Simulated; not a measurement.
Write the native input for the program that does the following.

| Property | Result |
| --- | --- |
| Task | single point |
| Functional | r2SCAN0 |
| Potentials or basis | built-in PAW |
| Cutoff | 500 eV (not typed: the program's choice for these potentials) |
| k mesh | 5 × 5 × 5 |
| Occupations | fermi-dirac, width 0.05 eV |
| Spin | no spin polarisation |
| Share of exact exchange | 0.25 |

Crystal: CuCl2.

```
Cu Cl
1.0
    -2.25486    2.25486    6.85990
     2.25486   -2.25486    6.85990
     2.25486    2.25486   -6.85990
Cu Cl
1 2
Cartesian
  0.0000 0.0000 0.0000
  2.2549 0.0000 0.0000
  0.0000 2.2549 0.0000
```

Measurements of this composition are mostly on another form, of space group No. 12.

The input as run:

input.yaml

```yaml
crystal:
  lattice:
    - [-2.254859, 2.254859, 6.859903]
    - [2.254859, -2.254859, 6.859903]
    - [2.254859, 2.254859, -6.859903]
  atoms:
    - { symbol: Cu, position: [0.0, 0.0, 0.0] }
    - { symbol: Cl, position: [0.0, 0.5, 0.5] }
    - { symbol: Cl, position: [0.5, 0.0, 0.5] }
hamiltonian:
  xc: { exchange: r2scan, correlation: r2scan, exx: { coeff: 0.25 } }
  pseudopotentials: { kind: paw }
kpoints:
  mp_grid: { grid: [5, 5, 5] }
scf:
  occupations: { method: fermi_dirac, width: 0.05 }
output:
  forces: true
  stress: true
  eigenvalues: true
```

Potentials or basis: built-in PAW.

Run with:

```bash
$ dft run input.yaml --threads 2 --pin off --max-ram 5632MiB --backend cpu --events-out ev --progress --plain --runs-dir out
```

It gave:

```json
{
 "Pressure": "-0.6 GPa",
 "Band gap on the k mesh": "none (metal or under the smearing width)"
}
```

Caveat: the k mesh is coarse (spacing up to 0.39 Å⁻¹), so the values aren't converged, least of all with exact exchange; an odd number of electrons without spin polarisation forces a metal; a magnetic or distorted state may lie lower; the run has no spin polarisation; the PAW data sets come from PBE, with cores solved anew for the run's functional, which leaves a small shift of forces and pressure; the thresholds are loose for stress.

Wall time 75 s on 2 threads of Intel(R) Xeon(R) 6975P-C (Granite Rapids), with other jobs on the host, peak memory 4.6 GiB.
